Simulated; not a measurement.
BN: stiffness from a series of strains

```
CELL_PARAMETERS angstrom
0.00000 1.80750 1.80750
1.80750 0.00000 1.80750
1.80750 1.80750 0.00000
ATOMIC_POSITIONS crystal
B 0.00000 0.00000 0.00000
N 0.75000 0.75000 0.75000
```

Atoms are numbered in the order listed.

The cell is COD entry 9008834, as deposited and not checked against the literature; nothing was relaxed.

These are results of DFT, PBE, all-electron LAPW, scalar-relativistic, not measurements.

Numerical set-up: a Γ-centred 13×13×13 k mesh, Fermi–Dirac smearing of 0.03 eV, basis error target 1 meV/atom, no spin polarisation.

The strain is applied along the Cartesian axes of the cell as listed (the other components stay zero). Fractional coordinates are held (clamped ions).

σ is the change of stress from the unstrained cell, whose pressure is 3.03 GPa (positive in compression); in σ tension is positive, so slopes are stress–strain coefficients at that pressure.

Only quantities that a quadratic follows smoothly over the whole series are listed; rougher ones are left out.

```csv
εzz,σzz (GPa),σxx (GPa)
-0.0300,-24.61,-6.16
-0.0100,-8.02,-1.87
0.0000,0.00,0.00
0.0100,7.85,1.69
0.0200,15.52,3.22
0.0300,23.01,4.59
```

Fit the series and read off the stiffness at zero strain.

Least-squares fits y = p0 + p1 x + p2 x² to the rows give σzz (GPa): p1 = 794, p2 = -890; σxx (GPa): p1 = 179, p2 = -870. So C11 = 794 GPa and C12 = 179 GPa, which gives B = (C11 + 2 C12)/3 = 384 GPa.

One run, at εzz = -0.0200, is withheld. Predict its row.

The fits give -16.23, -3.93; the run gave -16.23, -3.92.

Run times: 7 timed runs behind this (inputs of 2 atoms) took 13 to 16 s of wall time each (median 15 s), on one thread of Intel Xeon Platinum 8488C (Sapphire Rapids), where recorded. Launch command of the longest: `dft run input.yaml --threads 1 --pin off --max-ram 3072MiB --backend cpu --events-out ev --progress --plain --runs-dir out`. Some hosts were shared, so the times are rough. The program was a development build.
